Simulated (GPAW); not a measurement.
AlN:

```
Al N
1.0
     0.00000    2.03452    2.03452
     2.03452    0.00000    2.03452
     2.03452    2.03452    0.00000
Al N
1 1
Cartesian
  2.0345 2.0345 2.0345
  0.0000 0.0000 0.0000
```

Measurements of this composition are mostly on another form, of space group No. 186.

```yaml
Program: GPAW 26.7.0
Task: relaxation of cell and atoms
Functional: revPBE
Dispersion: D4
Potentials_or_basis: the program's PAW data sets (release 1.2.1) made for this functional
Cutoff: 800 eV
Basis: pw
k_mesh: 11 × 11 × 11
Occupations: fermi-dirac, width 0.05 eV
Spin: no spin polarisation
```

At the start: pressure -9.1 GPa; volume 8.42 Å³/atom.

Where does the relaxation end?

Over 3 steps the energy falls by 7.1 meV/atom and the volume is 8.12 Å³/atom (-3.6 %); space group Fm-3m (No. 225, to 0.05 Å).

Step by step:
```csv
step,energy change (eV),largest force (eV/Å),pressure (GPa),volume (Å³)
1,0.0000,0.0000,-9.10,16.84
2,-0.0077,0.0000,-6.62,16.67
3,-0.0143,0.0000,0.25,16.24
```

Final structure:
```
Al N
1.0
     0.00000    2.00988    2.00988
     2.00988    0.00000    2.00988
     2.00988    2.00988    0.00000
Al N
1 1
Cartesian
  2.0099 2.0099 2.0099
  0.0000 0.0000 0.0000
```

Caveat: the real-space grid changes only in steps as the cell moves.

The revPBE+D4 cell relaxation behind this (2 atoms in its input) took 51 s of wall time on one thread of Arm Neoverse V2. The host was shared, so the time is rough.
